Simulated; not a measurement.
The system is ZrPbO3.

```
Pb Zr O
1.0
     4.20893    0.00000    0.00000
     0.00000    4.20893    0.00000
     0.00000    0.00000    4.20893
Pb Zr O
1 1 3
Direct
  0.50000 0.50000 0.50000
  0.00000 0.00000 0.00000
  0.00000 0.50000 0.00000
  0.00000 0.00000 0.50000
  0.50000 0.00000 0.00000
```

The cell is a database's computed one.

* Program: an electronic-structure code
* Task: relaxation of cell and atoms
* Functional: PBEsol
* Dispersion: D3(BJ)
* Potentials or basis: built-in PAW
* Cutoff: 420 eV (not typed: the program's choice for these potentials)
* k mesh: 6 × 6 × 6
* Occupations: fermi-dirac, width 0.05 eV
* Spin: no spin polarisation

At the start: volume 14.91 Å³/atom.

Question: Where does the relaxation end?

Answer: It ends after 7 steps and the volume is 13.97 Å³/atom (-6.3 %); space group Pm-3m (No. 221, to 0.05 Å).

The path:
| step | energy change (eV) | largest force (eV/Å) | volume (Å³) |
| --- | --- | --- | --- |
| 1 | 0.0000 | 0.0000 | 74.56 |
| 2 | -0.1306 | 0.0000 | 67.65 |
| 3 | -0.1660 | 0.0000 | 70.20 |
| 4 | -0.1673 | 0.0000 | 69.97 |
| 5 | -0.1562 | 0.0000 | 69.97 |
| 6 | -0.1567 | 0.0000 | 69.85 |
| 7 | -0.1560 | 0.0000 | 69.85 |

Final structure:
```yaml
crystal:
  lattice:
    - [4.11831, 0.00000, 0.00000]
    - [0.00000, 4.11831, 0.00000]
    - [0.00000, 0.00000, 4.11831]
  atoms:
    - { symbol: Pb, position: [0.50000, 0.50000, 0.50000] }
    - { symbol: Zr, position: [0.00000, 0.00000, 0.00000] }
    - { symbol: O, position: [0.00000, 0.50000, 0.00000] }
    - { symbol: O, position: [0.00000, 0.00000, 0.50000] }
    - { symbol: O, position: [0.50000, 0.00000, 0.00000] }
```

Caveat: the plane-wave basis is chosen anew once the cell has moved, so the energies of steps on either side of that aren't comparable; the pressure holds a Pulay correction of +0.6 GPa for the finite cutoff; the PAW data sets come from PBE, with cores solved anew for the run's functional, which leaves a small shift of forces and pressure.

Time and hardware: a run of the PBEsol+D3(BJ) cell relaxation behind this (5 atoms in its input) took 14 s (wall time) on one thread of Intel Xeon at 2.3 GHz, with a peak memory of 0.41 GiB. Command: `dft run input.yaml --threads 1 --pin off --max-ram 3584MiB --backend cpu --events-out ev --progress --plain --runs-dir out`. The host was shared with other jobs. The program was a development build.
